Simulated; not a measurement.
TiS2:

```xyz
3
Lattice="3.4120 0.0000 0.0000 -1.7060 2.9549 0.0000 0.0000 0.0000 5.6950" Properties=species:S:1:pos:R:3 pbc="T T T"
Ti    0.0000    0.0000    0.0000
S     1.7060    0.9850    4.2713
S     0.0000    1.9699    1.4238
```

| Quantity | Value |
| --- | --- |
| Program | unnamed code |
| Task | relaxation of cell and atoms |
| Functional | PBEsol |
| Dispersion | D4 |
| Potentials or basis | built-in PAW |
| Cutoff | 420 eV (not typed: the program's choice for these potentials) |
| k mesh | 9 × 9 × 5 |
| Occupations | fermi-dirac, width 0.05 eV |
| Spin | no spin polarisation |

At the start: volume 19.14 Å³/atom.

Problem. Where does the relaxation end?

Solution. It ends after 5 steps and the volume is 17.40 Å³/atom (-9.1 %); space group P-3m1 (No. 164, to 0.05 Å).

Step by step:
| step | energy change (eV) | largest force (eV/Å) | volume (Å³) |
| --- | --- | --- | --- |
| 1 | 0.0000 | 0.2782 | 57.42 |
| 2 | -0.0535 | 0.3087 | 51.09 |
| 3 | -0.0660 | 0.0702 | 52.69 |
| 4 | -0.0675 | 0.0011 | 52.19 |
| 5 | -0.0672 | 0.0012 | 52.19 |

Final structure:
```yaml
crystal:
  lattice:
    - [3.32348, 0.00000, 0.00000]
    - [-1.66174, 2.87822, 0.00000]
    - [0.00000, 0.00000, 5.45599]
  atoms:
    - { symbol: Ti, position: [0.00000, 0.00000, 0.00000] }
    - { symbol: S, position: [0.66667, 0.33333, 0.73777] }
    - { symbol: S, position: [0.33333, 0.66667, 0.26223] }
```

Caveat: the plane-wave basis is chosen anew once the cell has moved, so the energies of steps on either side of that aren't comparable; pairwise dispersion overbinds metals, which lowers pressure and volume; the PAW data sets come from PBE, with cores solved anew for the run's functional, which leaves a small shift of forces and pressure.

The PBEsol+D4 cell relaxation behind this (3 atoms in its input) took 2.5 s of wall time on 2 threads of AMD EPYC 9R45 (Zen 5), with a peak memory of 0.45 GiB. The command was `dft run input.yaml --threads 2 --pin off --max-ram 5632MiB --backend cpu --events-out ev --progress --plain --runs-dir out`. The host was shared, so the time is rough. The program was a development build.
